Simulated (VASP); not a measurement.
**NbB2 under changes of volume**

One of the cells (9.235 Å³/atom); the others are scaled copies at fixed shape and fractional positions:

```
Nb B
1.0
     3.08577    0.00000    0.00000
    -1.54289    2.67236    0.00000
     0.00000    0.00000    3.35968
Nb B
1 2
Cartesian
  1.5429 2.6724 0.0000
  1.5429 0.8908 1.6798
  0.0000 1.7816 1.6798
```

| Item | Value |
| --- | --- |
| Program | VASP 6.6.1 |
| Functional | r2SCAN |
| Potentials or basis | VASP PAW PBE potentials, release 64 (Nb_sv, B) |
| Cutoff | 520 eV |
| k mesh | 8 × 8 × 8 |
| Occupations | fermi-dirac, width 0.05 eV |
| Spin | no spin polarisation |

```tsv
volume (Å³/atom)	energy over the lowest point (meV/atom)	pressure (GPa)
8.866	?	?
9.050	3.57	6.1
9.235	0.00	-0.1
9.420	3.27	-5.7
9.604	12.73	-10.8
```

Question: What does the run at 8.866 Å³/atom give?

Answer: Energy over the lowest point 14.69 meV/atom; pressure 13.0 GPa.

Worked out: A Birch-Murnaghan fit of order 2 (a polynomial in V^(-2/3)) to the other rows has its minimum at 9.24 Å³/atom with B0 = V·E''(V) = 297 GPa at fixed shape and positions, which overstates the stiffness. It gives 14.68 meV/atom at 8.866 Å³/atom, against the run's 14.69, and -dE/dV = 13.2 GPa, against 13.0.

Energies are extrapolated to zero smearing.

Caveats: the PAW data sets were made with another functional, which shifts forces and pressure a little.

Cost: 5 timed runs behind this (r2SCAN equation of state; inputs of 3 atoms) took 67 to 71 s of wall time each (median 68 s), on one MPI rank of Intel Xeon Platinum 8259CL (Skylake/Cascade Lake). Launch command: `mpirun -np 1 vasp_std > vasp.out`. The hosts were shared with other jobs.
